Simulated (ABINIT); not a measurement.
The system is Zn2SeS.

```
CELL_PARAMETERS angstrom
1.95375 1.12800 6.38365
-1.95375 1.12800 6.38365
0.00000 -2.25600 6.38365
ATOMIC_POSITIONS crystal
Se 0.62453 0.62453 0.62453
Zn 0.49638 0.49638 0.49638
Zn 0.00374 0.00374 0.00374
S 0.12535 0.12535 0.12535
```

The cell comes from a database or a generator and needn't be the stable form of this composition.

Base run:

| Item | Value |
| --- | --- |
| Program | ABINIT 10.8.3 (patched build) |
| Functional | PBEsol |
| Potentials or basis | JTH PAW PBE v2.0 |
| Cutoff | 599 eV |
| k mesh | 8 × 8 × 8 |
| Occupations | fermi-dirac, width 0.05 eV |
| Spin | no spin polarisation |

Its results: band gap on the k mesh 1.36 eV, direct; pressure -1.3 GPa; largest force 0.028 eV/Å.

**Question.** The run is repeated on the same cell with these changes: functional from PBEsol to LDA; potentials or basis from JTH PAW PBE v2.0 to JTH PAW LDA v2.0. What comes out?

**Answer.** Band gap on the k mesh 1.24 eV, direct; pressure -3.8 GPa; largest force 0.016 eV/Å.

Caveats: the PAW data sets were made with another functional, which shifts forces and pressure a little (some runs).

Wall-clock times with 4 atoms in the input: PBEsol single point, 3.3 min; LDA band structure, 3.4 min. They ran on 4 MPI ranks of Arm Neoverse V2. Launch command: `mpirun --bind-to none -np 4 abinit run.abi > log 2>&1`. The times give a sense of scale, and aren't a controlled comparison. The hosts were shared with other jobs.
